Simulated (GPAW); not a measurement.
The system is Al2Cu.

```
Cu Al
1.0
    -2.03034    2.03034    2.85109
     2.03034   -2.03034    2.85109
     2.03034    2.03034   -2.85109
Cu Al
1 2
Direct
  0.50000 0.50000 0.00000
  0.25000 0.75000 0.50000
  0.75000 0.25000 0.50000
```

The cell comes from a database or a generator and needn't be the stable form of this composition.

```yaml
Program: GPAW 26.7.0
Task: relaxation of cell and atoms
Functional: PBEsol
Dispersion: D3(BJ)
Potentials_or_basis: PAW data sets generated in the run's folder for this functional
Cutoff: 600 eV
Basis: pw
k_mesh: 8 × 8 × 8
Occupations: fermi-dirac, width 0.05 eV
Spin: no spin polarisation
```

At the start: pressure -3.3 GPa; volume 15.67 Å³/atom.

**Question.** Where does the relaxation end?

**Answer.** Over 6 steps the energy falls by 5.2 meV/atom and the volume is 15.21 Å³/atom (-3.0 %); space group Fm-3m (No. 225, to 0.05 Å).

The path:
```csv
step,energy change (eV),largest force (eV/Å),pressure (GPa),volume (Å³)
1,0.0000,0.0000,-3.28,47.01
2,-0.0042,0.0000,-2.83,46.80
3,-0.0155,0.0000,0.15,45.51
4,-0.0156,0.0000,0.03,45.56
5,-0.0156,0.0000,-0.04,45.59
6,-0.0157,0.0000,-0.12,45.62
```

Final structure:
```
Cu Al
1.0
    -2.00660    2.00660    2.83242
     2.00660   -2.00660    2.83242
     2.00660    2.00660   -2.83242
Cu Al
1 2
Cartesian
  0.0000 0.0000 2.8324
  2.0066 0.0000 1.4162
  0.0000 2.0066 1.4162
```

Caveat: with this Cu data set, volumes or pressures lay over 1.5 % or 2 GPa off other programs in two to four cells of ten; the real-space grid changes only in steps as the cell moves; pairwise dispersion overbinds metals, which lowers pressure and volume.

Cost: the PBEsol+D3(BJ) cell relaxation behind this (3 atoms in its input) took 3.6 min (wall time) on one thread of Arm Neoverse V1. The host was shared with other jobs, which can slow a run.
